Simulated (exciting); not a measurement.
Input of an exciting sodium run:

The input input.xml:

```xml
<input>
  <title>YbS</title>
  <structure speciespath="./" tshift="false">
    <crystal scale="1">
      <basevect>0.000000000000 5.363987604750 5.363987604750</basevect>
      <basevect>5.363987604750 0.000000000000 5.363987604750</basevect>
      <basevect>5.363987604750 5.363987604750 0.000000000000</basevect>
    </crystal>
    <species speciesfile="Yb.xml" rmt="2.3">
      <atom coord="0.500000000000 0.500000000000 0.500000000000" bfcmt="0 0 -8"/>
    </species>
    <species speciesfile="S.xml" rmt="1.9">
      <atom coord="0.000000000000 0.000000000000 0.000000000000" bfcmt="0 0 0"/>
    </species>
  </structure>
  <groundstate do="fromscratch" ngridk="8 8 8" rgkmax="7.8" gmaxvr="14" lmaxapw="10" lmaxmat="10" lmaxvr="8" xctype="GGA_PBE" stype="Fermi Dirac" swidth="0.00183747" nempty="26" ValenceRelativity="iora*" epsengy="1e-05" epspot="1e-05" maxscl="90" outputlevel="normal">
    <spin reducebf="0.5"/>
  </groundstate>
  <properties>
    <bandstructure>
      <plot1d>
        <path steps="80">
          <point coord="0 0 0" label="G"/>
          <point coord="0.5 0 0.5" label="X"/>
          <point coord="0.5 0.25 0.75" label="W"/>
          <point coord="0.375 0.375 0.75" label="K"/>
          <point coord="0 0 0" label="G"/>
          <point coord="0.5 0.5 0.5" label="L"/>
          <point coord="0.625 0.25 0.625" label="U"/>
          <point coord="0.5 0.25 0.75" label="W"/>
          <point coord="0.5 0.5 0.5" label="L"/>
          <point coord="0.375 0.375 0.75" label="K" breakafter="true"/>
          <point coord="0.625 0.25 0.625" label="U"/>
          <point coord="0.5 0 0.5" label="X"/>
        </path>
      </plot1d>
    </bandstructure>
  </properties>
</input>
```

Potentials or basis: all-electron LAPW+lo, shipped species files, valence relativity iora*.

The run is started by

```sh
$ OMP_NUM_THREADS=1 exciting_smp
```

**Question.** Estimate the band gap on the k mesh.

**Answer.** None (metal or under the smearing width).

**Question.** What does it give for the net moment?

**Answer.** 0.00 μB per cell.

Levels at the corners of the path, in eV from the Fermi level:
Spin up:
| point | band 11 | band 12 | band 13 | band 14 | band 15 | band 16 | band 17 | band 18 | band 19 | band 20 |
| --- | --- | --- | --- | --- | --- | --- | --- | --- | --- | --- |
| Γ | -0.30 | -0.30 | -0.06 | -0.06 | -0.06 | 0.96 | 1.60 | 1.60 | 1.60 | 2.54 |
| X | -0.36 | -0.34 | -0.34 | -0.31 | -0.18 | -0.18 | 2.65 | 3.84 | 5.71 | 5.93 |
| W | -0.35 | -0.35 | -0.33 | -0.31 | -0.28 | 2.46 | 2.46 | 3.37 | 5.14 | 5.96 |
| K | -0.37 | -0.34 | -0.34 | -0.31 | -0.26 | 1.07 | 3.93 | 4.55 | 5.14 | 5.28 |
| Γ | -0.30 | -0.30 | -0.06 | -0.06 | -0.06 | 0.96 | 1.60 | 1.60 | 1.60 | 2.54 |
| L | -0.39 | -0.34 | -0.34 | -0.30 | -0.29 | 2.88 | 4.19 | 4.74 | 4.74 | 6.62 |
| U | -0.37 | -0.34 | -0.34 | -0.31 | -0.26 | 1.07 | 3.93 | 4.55 | 5.14 | 5.28 |
| W | -0.35 | -0.35 | -0.33 | -0.31 | -0.28 | 2.46 | 2.46 | 3.37 | 5.14 | 5.96 |
| L | -0.39 | -0.34 | -0.34 | -0.30 | -0.29 | 2.88 | 4.19 | 4.74 | 4.74 | 6.62 |
| K | -0.37 | -0.34 | -0.34 | -0.31 | -0.26 | 1.07 | 3.93 | 4.55 | 5.14 | 5.28 |
| U | -0.37 | -0.34 | -0.34 | -0.31 | -0.26 | 1.07 | 3.93 | 4.55 | 5.14 | 5.28 |
| X | -0.36 | -0.34 | -0.34 | -0.31 | -0.18 | -0.18 | 2.65 | 3.84 | 5.71 | 5.93 |
Spin down:
```csv
point,band 12,band 13,band 14,band 15,band 16,band 17,band 18,band 19
Γ,-0.30,-0.06,-0.06,-0.06,0.96,1.60,1.60,1.60
X,-0.34,-0.34,-0.31,-0.18,-0.18,2.65,3.84,5.71
W,-0.35,-0.33,-0.31,-0.28,2.46,2.46,3.37,5.14
K,-0.34,-0.34,-0.31,-0.26,1.07,3.93,4.55,5.14
Γ,-0.30,-0.06,-0.06,-0.06,0.96,1.60,1.60,1.60
L,-0.34,-0.34,-0.30,-0.29,2.88,4.19,4.74,4.74
U,-0.34,-0.34,-0.31,-0.26,1.07,3.93,4.55,5.14
W,-0.35,-0.33,-0.31,-0.28,2.46,2.46,3.37,5.14
L,-0.34,-0.34,-0.30,-0.29,2.88,4.19,4.74,4.74
K,-0.34,-0.34,-0.31,-0.26,1.07,3.93,4.55,5.14
U,-0.34,-0.34,-0.31,-0.26,1.07,3.93,4.55,5.14
X,-0.34,-0.34,-0.31,-0.18,-0.18,2.65,3.84,5.71
```

Caveat: the log's total energy holds no entropy term; the free energy is that total less TS from the occupations; spin-orbit coupling is left out, which moves the levels of the heavy elements; without U or exact exchange the f levels are misplaced, which can close gaps and shift moments and volumes. With open d or f shells a metallic result of PBE can be an artefact of self-interaction; +U or a hybrid may open a gap.

The PBE band structure behind this (2 atoms in its input) needed 3.9 min of wall time on one thread of Arm Neoverse V2. The host was shared with other jobs.
